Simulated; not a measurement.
## K3Li: energy above lowest point against volume scale

Free energy against uniform scaling of the volume at fixed shape and fractions; periodic cell, basis, potentials, k mesh and filling as listed. The results are calculated, by an electronic-structure code.

The cell before it is scaled or strained (space group Pm-3m, No. 221):
```
cell vectors (Å)
   6.1852     0.0000     0.0000
   0.0000     6.1852     0.0000
   0.0000     0.0000     6.1852
atoms (fractions of the cell vectors)
K   0.00000  0.50000  0.50000
K   0.50000  0.00000  0.50000
K   0.50000  0.50000  0.00000
Li  0.00000  0.00000  0.00000
```

Settings of every row: functional PBE; dispersion none; potentials PAW; wave cutoff 500 eV; density cutoff 2000 eV; k mesh 4x4x4; k shift 0x0x0; occupations cold; smearing width 0.1 eV; spin none.

Limits: coarse k mesh, up to 40 meV an atom off; the cell comes from a prototype or a list of computed structures and needn't be the stable phase.

```csv
row,volume scale,V (Å³/atom),energy above lowest point (meV/atom)
1,0.94,55.607,2.7
2,0.96,56.79,1
3,0.98,57.973,0.2
4,1,59.156,0
5,1.02,60.339,0.5
6,1.04,61.523,1.5
7,1.06,62.706,?
```

Question: what energy above lowest point should row 7 give?

Worked fit of energy above lowest point. Take u = (V_r/V)^(2/3) − 1 with V_r = 58.564 Å³ an atom, which is twice the finite (Eulerian) strain; such expansions in the strain, on which the Birch-Murnaghan equation of state is built, carry the rest volume and the bulk modulus. The shown rows have u = 0.03514, 0.02072, 0.00678, -0.00668, -0.01971, -0.03233. Least squares give energy above lowest point = 0.01 + 12.2 × u + 1816 × u² meV/atom; a straight line predicts inner rows, each left out in turn, worse (root mean square 0.79 against 0.041 meV/atom). All shown rows lie on it to the printed digit. The withheld row has u = -0.04454, so the fit gives 0.01 + 12.2 × (-0.04454) + 1816 × (-0.04454)² = 3.1 meV/atom.

The calculation gave 3.1 meV/atom. The fit meets it to the printed digit. This row lies beyond the range of the fit.

Timing: 7 timed runs behind this (inputs of 4 atoms) took 2.1 to 2.9 s of wall time each (median 2.5 s), on one thread (processor not recorded). The program was a development build.
